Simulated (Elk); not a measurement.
# BaTiO3 in Elk: the effect of functional

BaTiO3:

```
Ba Ti O
1.0
     4.00600    0.00000    0.00000
     0.00000    4.00600    0.00000
     0.00000    0.00000    4.00600
Ba Ti O
1 1 3
Direct
  0.50000 0.50000 0.50000
  0.00000 0.00000 0.00000
  0.00000 0.00000 0.50000
  0.00000 0.50000 0.00000
  0.50000 0.00000 0.00000
```

Alike in all runs:

| Item | Value |
| --- | --- |
| Program | Elk 11.2.3 (patched build) |
| Task | band structure |
| Potentials or basis | APW+lo |
| rgkmax | 8 |
| k mesh | 7 × 7 × 7 |
| Occupations | fermi-dirac, width 0.05 eV |
| Spin | no spin polarisation |

```csv
functional,gap on the mesh (eV)
PBEsol,1.81
LDA,1.77
TB-mBJ,?
```

Problem. What does the run with functional TB-mBJ give?

Solution. gap on the mesh 2.50 eV.

Caveats: spin-orbit coupling is left out, which moves the levels of the heavy elements; some core charge leaks from the spheres; this is a model potential without an energy functional, so only levels have meaning (some runs).

A k mesh can miss the band edges.

Wall time of the runs with 5 atoms in the input: PBEsol band structure, 29 s; LDA band structure, 29 s; TB-mBJ band structure, 2.3 min. They ran on 8 threads of Arm Neoverse V2. Launch command: `OMP_NUM_THREADS=8 elk`. Each time covers all that its run computed. The hosts were shared, so the times are rough.
